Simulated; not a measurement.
**SnPt under changes of volume**

One of the cells (19.814 Å³/atom); the others are scaled copies at fixed shape and fractional positions:

```
Pt Sn
1.0
     4.10140    0.00000    0.00000
    -2.05070    3.55192    0.00000
     0.00000    0.00000    5.44050
Pt Sn
2 2
Direct
  0.00000 0.00000 0.50000
  0.00000 0.00000 0.00000
  0.66667 0.33333 0.75000
  0.33333 0.66667 0.25000
```

| Item | Value |
| --- | --- |
| Program | unnamed code |
| Functional | PBEsol |
| Potentials or basis | all-electron LAPW, scalar-relativistic |
| Cutoff | 262 eV (chosen from the basis error) |
| Basis error allowed | 0.002 eV/atom |
| k mesh | 8 × 8 × 5 |
| Occupations | fermi-dirac, width 0.05 eV |
| Spin | no spin polarisation |

```csv
volume (Å³/atom),energy over the lowest point (meV/atom),pressure (GPa)
18.625,51.18,13.0
19.022,24.56,8.7
19.418,7.90,4.9
19.814,?,?
20.210,0.00,-1.4
20.607,6.83,-4.0
21.003,19.73,-6.3
```

What does the run at 19.814 Å³/atom give?

Energy over the lowest point 0.05 meV/atom; pressure 1.6 GPa.

Worked out: A Birch-Murnaghan fit of order 3 (a polynomial in V^(-2/3)) to the other rows has its minimum at 20.01 Å³/atom with B0 = V·E''(V) = 149 GPa and B' = 5.2 at fixed shape and positions, which overstates the stiffness. It gives 0.07 meV/atom at 19.814 Å³/atom, against the run's 0.05, and -dE/dV = 1.5 GPa, against 1.6.

Energies are extrapolated to zero smearing.

Timing: 7 timed runs behind this (PBEsol single point; inputs of 4 atoms) took 12 to 15 s of wall time each (median 14 s), on 2 threads of Intel Xeon 6975P-C (Granite Rapids). Launch command: `dft run input.yaml --threads 2 --pin off --max-ram 6144MiB --backend cpu --events-out ev --progress --plain --runs-dir out`. The hosts were shared, so the times are rough. The program was a development build.
